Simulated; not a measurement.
Crystal: TiAs.

```
CELL_PARAMETERS angstrom
3.68019 0.00000 0.00000
-1.84009 3.18714 0.00000
0.00000 0.00000 6.02367
ATOMIC_POSITIONS crystal
As 0.33333 0.66667 0.25000
As 0.66667 0.33333 0.75000
Ti 0.00000 0.00000 0.00000
Ti 0.00000 0.00000 0.50000
```

The cell is a database's computed one.

```yaml
Program: an electronic-structure code
Task: relaxation of cell and atoms
Functional: BLYP
Dispersion: D3(BJ)
Potentials_or_basis: built-in PAW
Cutoff: "420 eV (not typed: the program's choice for these potentials)"
k_mesh: 8 × 8 × 5
Occupations: fermi-dirac, width 0.05 eV
Spin: no spin polarisation
```

At the start: volume 17.66 Å³/atom.

Where does the relaxation end?

It ends after 5 steps and the volume is 16.85 Å³/atom (-4.6 %); space group P6_3/mmc (No. 194, to 0.05 Å).

Step by step:
| step | energy change (eV) | largest force (eV/Å) | volume (Å³) |
| --- | --- | --- | --- |
| 1 | 0.0000 | 0.0000 | 70.65 |
| 2 | -0.0502 | 0.0000 | 66.44 |
| 3 | -0.0581 | 0.0000 | 67.48 |
| 4 | -0.0582 | 0.0000 | 67.40 |
| 5 | -0.0575 | 0.0000 | 67.40 |

Final structure:
```
CELL_PARAMETERS angstrom
3.59781 0.00000 0.00000
-1.79890 3.11579 0.00000
0.00000 0.00000 6.01266
ATOMIC_POSITIONS crystal
As 0.33333 0.66667 0.25000
As 0.66667 0.33333 0.75000
Ti 0.00000 0.00000 0.00000
Ti 0.00000 0.00000 0.50000
```

Caveat: the plane-wave basis is chosen anew once the cell has moved, so the energies of steps on either side of that aren't comparable; pairwise dispersion overbinds metals, which lowers pressure and volume; the PAW data sets come from PBE, with cores solved anew for the run's functional, which leaves a small shift of forces and pressure.

Timing: a run of the BLYP+D3(BJ) cell relaxation behind this (4 atoms in its input) took 13 s of wall time on one thread of Intel Xeon at 2.3 GHz, with a peak memory of 0.41 GiB. Command: `dft run input.yaml --threads 1 --pin off --max-ram 3584MiB --backend cpu --events-out ev --progress --plain --runs-dir out`. The host was shared with other jobs. The program was a development build.
